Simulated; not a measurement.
A plane-wave DFT run (scalar-relativistic PAW potentials unless the input names others): input and command.

```yaml
crystal:
  lattice:
    - [0.0, 2.6947236044, 2.6947236044]
    - [2.6947236044, 0.0, 2.6947236044]
    - [2.6947236044, 2.6947236044, 0.0]
  atoms:
    - { symbol: Sc, position: [0.0, 0.0, 0.0] }
    - { symbol: As, position: [0.5, 0.5, 0.5] }
basis:
  ecutwfc: 420
kpoints:
  mp_grid: { grid: [14, 14, 14] }
hamiltonian:
  xc: lda
  hubbard: { sites: [{ species: Sc, l: d, u_eff: 40.0 }] }
scf:
  occupations: { method: fermi_dirac, width: 0.15 }
  max_iter: 80
output:
  forces: true
  eigenvalues: true
  stress: true
```

```bash
dft run input.yaml --threads 1 --pin off --max-ram 1228MiB --backend cpu --events-out ev --progress --plain --runs-dir out
```

Abridged log:
```
Sc: projections on atomic orbitals take those of the free atom [Ne] 3s2 3p6 3d1 4s2, of charge +0.00 (hamiltonian.pseudopotentials.projection_atoms); the dataset's partial waves leave at most 3.7e-7 of an orbital's norm unspanned inside its sphere
As: projections on atomic orbitals take those of the free atom [Ar] 3d10 4s2 4p3, of charge +0.00 (hamiltonian.pseudopotentials.projection_atoms); the dataset's partial waves leave at most 1.7e-6 of an orbital's norm unspanned inside its sphere
band count auto-derived: 18 (N_el = 26.0; filled up to band 13; 17 by the electrons, moments and atoms)
Pseudopotentials: kind: paw
Pseudopotential: Sc, paw, valence charge 11, recommended cutoff 420 eV (normal)
Pseudopotential: As, paw, valence charge 15, recommended cutoff 420 eV (normal)
Functional definition: SPW92
Crystal: 2 atoms, lattice volume = 39.136 Å³
Basis set: ecut = 420 eV, 749 PW (Γ)
Bands: 18, of which v1, the nominal top of the filled ones, is band 13 counted from 1 (12 counted from 0)
Symmetry: 48 space group operations
Space group: Fm-3m (ITA 225), of the structure as read, at distance tolerance 3.4e-5 Å
k-points: 104 of 2744
Initial density: superposition of atomic densities (chi_scale 0.1, normalization cell, long waves kept (reshape's long-wave potential 0.00 eV rms))
Initial wavefunctions: pseudopotential atomic-orbital guess
Functional: x = slater, c = lda
SCF iter   1: F=—  HF=-6853.613236 eV  |F-HF|=—  |Δ(HF+E_count)|=         —  Δρ=7.71e-2  dr2=3.89e0  ethr=3.10e-3  ⟨swp⟩=5.7  Hψ=9303  notcnv=0
SCF iter   2: F=—  HF=-6852.948792 eV  |F-HF|=—  |Δ(HF+E_count)|=   6.64e-1  Δρ=2.71e-2  dr2=2.26e-1  ethr=3.10e-3  ⟨swp⟩=3.1  Hψ=5382  notcnv=0  defer=9
SCF iter   3: F=—  HF=-6853.212406 eV  |F-HF|=—  |Δ(HF+E_count)|=   2.64e-1  Δρ=6.70e-3  dr2=1.57e-2  ethr=8.71e-4  ⟨swp⟩=2.5  Hψ=3900  notcnv=0  defer=8
SCF iter   4: F=—  HF=-6853.249042 eV  |F-HF|=—  |Δ(HF+E_count)|=   3.66e-2  Δρ=1.25e-3  dr2=6.53e-4  ethr=6.05e-5  ⟨swp⟩=3.5  Hψ=3970  notcnv=0  defer=8
SCF iter   5: F=—  HF=-6853.250057 eV  |F-HF|=—  |Δ(HF+E_count)|=   1.01e-3  Δρ=4.26e-4  dr2=4.45e-5  ethr=2.51e-6  ⟨swp⟩=3.8  Hψ=3726  notcnv=0  defer=8
SCF iter   6: F=—  HF=-6853.250086 eV  |F-HF|=—  |Δ(HF+E_count)|=   2.92e-5  Δρ=5.64e-5  dr2=1.85e-6  ethr=1.71e-7  ⟨swp⟩=4.2  Hψ=3578  notcnv=0  defer=8
SCF iter   7: F=-6853.250086 eV  HF=-6853.250086 eV  |F-HF|=1.70e-8  |Δ(HF+E_count)|=   6.51e-7  Δρ=9.90e-6  dr2=3.07e-8  ethr=3.85e-10  ⟨swp⟩=8.2  Hψ=12467  notcnv=0
SCF 1 converged in 7 iterations: F = -6853.250086 eV  dr2 = 3.07e-8
SCF converged after 7 iterations
Free energy (F): -6853.250086 eV
Harris-Foulkes:  -6853.250086 eV  (|F-HF|=1.70e-8)
Internal energy: -6853.249008 eV  (E = F + TS)
E sigma→0 (E₀):  -6853.249547 eV
Entropy (-TS):   -0.001078 eV (-0.539 meV/atom)
Fermi energy:    14.891039 eV
--- Forces (eV/Å), atoms counted from 1 ---
  atom   1  Sc     0.00000000     0.00000000     0.00000000
  atom   2  As     0.00000000     0.00000000     0.00000000
--- Stress (GPa, compression-positive) ---
       64.342779       0.000000       0.000000
        0.000000      64.342779       0.000000
        0.000000       0.000000      64.342779
  P = ⅓ Tr σ = 64.3428 GPa (643.428 kbar)
Occupation matrices written to <dir>
```

What is wrong with this input?

The fault is an enormous or negative U (hamiltonian.hubbard: not typed → {"sites": [{"species": "Sc", "l": "d", "u_eff": 40.0}]}, the first being the value of the sound run). Setting it back cures it. The run converged all the same, with an energy at zero smearing 6.2 eV/atom above the reference's (the Hamiltonian itself differs), pressure 64.34 GPa, largest force 0.000 eV/Å, gap on the mesh 1.16 eV, so convergence alone doesn't show that an input is right. A reference run from the same start on usual settings converged with pressure -1.89 GPa, largest force 0.000 eV/Å, no gap on the mesh.